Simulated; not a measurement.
What moves the field gradients of LiGaH8N4?

Cell of run 1: a computed structure from the Materials Project (it need not be an observed phase), taken as it stands.

```cif
data_LiGaH8N4
_symmetry_space_group_name_H-M 'P2_1'
_symmetry_Int_Tables_number 4
_cell_length_a 6.1912
_cell_length_b 7.9848
_cell_length_c 6.6005
_cell_angle_alpha 90.000
_cell_angle_beta 104.111
_cell_angle_gamma 90.000
loop_
_atom_site_label
_atom_site_type_symbol
_atom_site_symmetry_multiplicity
_atom_site_Wyckoff_symbol
_atom_site_fract_x
_atom_site_fract_y
_atom_site_fract_z
Li Li 2 a 0.3530 0.0431 0.5969
Ga Ga 2 a 0.8468 0.8263 0.6352
H5 H 2 a 0.2232 0.8607 0.8673
H7 H 2 a 0.2339 0.7350 0.6782
H9 H 2 a 0.6205 0.8667 0.2686
H11 H 2 a 0.8730 0.8076 0.2613
H13 H 2 a 0.7058 0.9960 0.8879
H15 H 2 a 0.7822 0.1218 0.7260
H17 H 2 a 0.6185 0.6445 0.8105
H19 H 2 a 0.8598 0.5580 0.8407
N21 N 2 a 0.1687 0.8474 0.7086
N23 N 2 a 0.7490 0.7899 0.3374
N25 N 2 a 0.6987 0.0117 0.7325
N27 N 2 a 0.7381 0.6177 0.7317
```

One atom of each set is listed.

All runs are DFT with the program (plane waves and PAW, scalar-relativistic unless spin–orbit coupling is named, Γ-centred meshes, Fermi–Dirac smearing where given) in this cell.

Run 1: PBE, atoms as given; 420 eV, 5×4×5 k-points, smearing 0.02 eV.
Run 2: r2SCAN, atoms as given; 500 eV, 5×4×5 k-points, smearing 0.02 eV.
Run 3: LDA, atoms as given; 420 eV, 5×4×5 k-points, smearing 0.02 eV.

```json
{"run": "1", "Ga V_zz (η)": "-1.61 (0.75)", "N21 V_zz (η)": "-6.31 (0.64)", "N23 V_zz (η)": "-6.95 (0.56)", "N25 V_zz (η)": "-6.72 (0.56)", "N27 V_zz (η)": "-6.55 (0.60)"}
{"run": "2", "Ga V_zz (η)": "-1.63 (0.79)", "N21 V_zz (η)": "-6.55 (0.66)", "N23 V_zz (η)": "-7.15 (0.59)", "N25 V_zz (η)": "-6.97 (0.58)", "N27 V_zz (η)": "-6.75 (0.63)"}
{"run": "3", "Ga V_zz (η)": "?", "N21 V_zz (η)": "?", "N23 V_zz (η)": "?", "N25 V_zz (η)": "?", "N27 V_zz (η)": "?"}
```

V_zz in 10²¹ V/m²; 5 of the 14 sets of like atoms are followed.

(1) Estimate the row of run 3.

Results:

(1) Ga: -1.62 (0.80); N21: -5.89 (0.61); N23: -6.49 (0.53); N25: -6.27 (0.53); N27: -6.10 (0.58). It lies nearest to run 1, from whose tensors on these sites it differs by 0.52 at most (largest principal value of the difference, on N27).

In runs 2, 3 the atoms aren't at the calculated equilibrium (largest force 0.48, 0.63 eV/Å).

Timing: 3 timed runs behind this (inputs of 28 atoms) needed 94 s to 3.1 min of wall time each, on one thread of Intel Xeon Platinum 8375C (Ice Lake). Launch command: `dft run input.yaml --threads 1 --pin off --max-ram 2560MiB --backend cpu --events-out ev --progress --plain --runs-dir out`. The hosts were shared with other jobs. The program was a development build.
